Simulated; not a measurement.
A plane-wave DFT run (scalar-relativistic PAW potentials unless the input names others): input and command.

```yaml
crystal:
  lattice:
    - [2.823640665, 0.0, 0.0]
    - [-1.4118203325, 2.445344547, 0.0]
    - [0.0, 0.0, 3.8940477232]
  atoms:
    - { symbol: W, position: [0.66666667, 0.33333333, 0.5] }
    - { symbol: "N", position: [0.0, 0.0, 0.7868542506] }
    - { symbol: "N", position: [0.0, 0.0, 0.2131457494] }
basis:
  ecutwfc: 420
kpoints:
  mp_grid: { grid: [12, 12, 8] }
hamiltonian:
  xc: pbe
scf:
  occupations: { method: fermi_dirac, width: 0.005 }
  mixing: { preconditioner: resta }
  n_extra_bands: 32
output:
  forces: true
  eigenvalues: true
  stress: true
```

```bash
dft run input.yaml --threads 1 --pin off --max-ram 1331MiB --backend cpu --events-out ev --progress --plain --runs-dir out
```

Abridged log:
```
scf.n_extra_bands = 32 over 12 filled bands (N_el = 24.0): the run solves 44 bands
Pseudopotentials: kind: paw
Pseudopotential: W, paw, valence charge 14, recommended cutoff 420 eV (normal)
Pseudopotential: N, paw, valence charge 5, recommended cutoff 420 eV (normal)
Functional definition: PBE
Crystal: 3 atoms, lattice volume = 26.888 Å³
Basis set: ecut = 420 eV, 529 PW (Γ), exchange–correlation on 40×40×54 points (8 copies of the dense FFT grid, shifted against one another)
Bands: 44, of which v1, the nominal top of the filled ones, is band 12 counted from 1 (11 counted from 0)
Symmetry: 12 space group operations
Space group: P-6m2 (ITA 187), of the structure as read, at distance tolerance 3.0e-5 Å
k-points: 95 of 1152 (time reversal used)
Initial density: superposition of atomic densities (neutral atoms: chi_scale 0, normalization atom), corrected by the library's trained network
Initial wavefunctions: pseudopotential atomic-orbital guess
Functional: x = pbe(κ = 0.804, μ = 0.21951497), c = pbe(β = 0.06672455)
SCF iter   1: F=—  HF=-11152.503261 eV  |F-HF|=—  |Δ(HF+E_count)|=         —  Δρ=1.20e-2  dr2=1.59e-2  ethr=1.77e-3  ⟨swp⟩=7.0  Hψ=18101  notcnv=0  defer=1596
SCF iter   2: F=—  HF=-11152.502543 eV  |F-HF|=—  |Δ(HF+E_count)|=   7.17e-4  Δρ=5.49e-3  dr2=2.60e-3  ethr=6.62e-5  ⟨swp⟩=2.0  Hψ=5514  notcnv=0  defer=2465
SCF iter   3: F=—  HF=-11152.503555 eV  |F-HF|=—  |Δ(HF+E_count)|=   1.01e-3  Δρ=2.06e-3  dr2=9.82e-4  ethr=1.08e-5  ⟨swp⟩=2.6  Hψ=3282  notcnv=0  defer=2465
SCF iter   4: F=—  HF=-11152.503456 eV  |F-HF|=—  |Δ(HF+E_count)|=   9.86e-5  Δρ=5.91e-4  dr2=6.06e-5  ethr=4.09e-6  ⟨swp⟩=2.6  Hψ=2854  notcnv=0  defer=2465
SCF iter   5: F=—  HF=-11152.503419 eV  |F-HF|=—  |Δ(HF+E_count)|=   3.72e-5  Δρ=1.31e-4  dr2=1.86e-6  ethr=2.52e-7  ⟨swp⟩=2.5  Hψ=2690  notcnv=0  defer=2465
SCF iter   6: F=-11152.503421 eV  HF=-11152.503421 eV  |F-HF|=6.50e-8  |Δ(HF+E_count)|=   2.14e-6  Δρ=1.80e-5  dr2=3.66e-8  ethr=4.17e-10  ⟨swp⟩=11.4  Hψ=28105  notcnv=0
SCF 1 converged in 6 iterations: F = -11152.503421 eV  dr2 = 3.66e-8
SCF converged after 6 iterations
Free energy (F): -11152.503421 eV
Harris-Foulkes:  -11152.503421 eV  (|F-HF|=6.50e-8)
Internal energy: -11152.503391 eV  (E = F + TS)
E sigma→0 (E₀):  -11152.503406 eV
Entropy (-TS):   -0.000030 eV (-0.010 meV/atom)
Fermi energy:    18.817899 eV
--- Forces (eV/Å), atoms counted from 1 ---
  atom   1  W      0.00000000     0.00000000     0.00000000
  atom   2  N      0.00000000     0.00000000     5.65772480
  atom   3  N      0.00000000     0.00000000    -5.65772480
--- Stress (GPa, compression-positive) ---
       61.971827       0.000000       0.000000
        0.000000      61.971827       0.000000
        0.000000       0.000000      40.730699
  P = ⅓ Tr σ = 54.8915 GPa (548.915 kbar)
```

Apart from outputs, the input differs from a reference run on usual settings in scf.occupations.method: "gaussian" → "fermi_dirac"; scf.occupations.width: 0.02 → 0.005; scf.mixing.preconditioner: not typed → "resta"; scf.n_extra_bands: not typed → 32. The reference, at the same geometry (not necessarily relaxed), gave pressure 54.89 GPa, largest force 5.658 eV/Å, no gap on the mesh. This run converged in 6 SCF iterations (reference: 6) with an energy at zero smearing within 0.01 meV/atom of the reference's, pressure 54.89 GPa, largest force 5.658 eV/Å, no gap on the mesh. Its k mesh, for so narrow a smearing in a metal, is looser than usual, yet energy, pressure and forces hardly moved.

Time and hardware: of two timed runs behind this (inputs of 3 atoms), the shorter took 9.2 s of wall time and the longer 13 s, on one thread (processor not recorded). Among them: PBE single point, 9.2 s. The program was a development build.
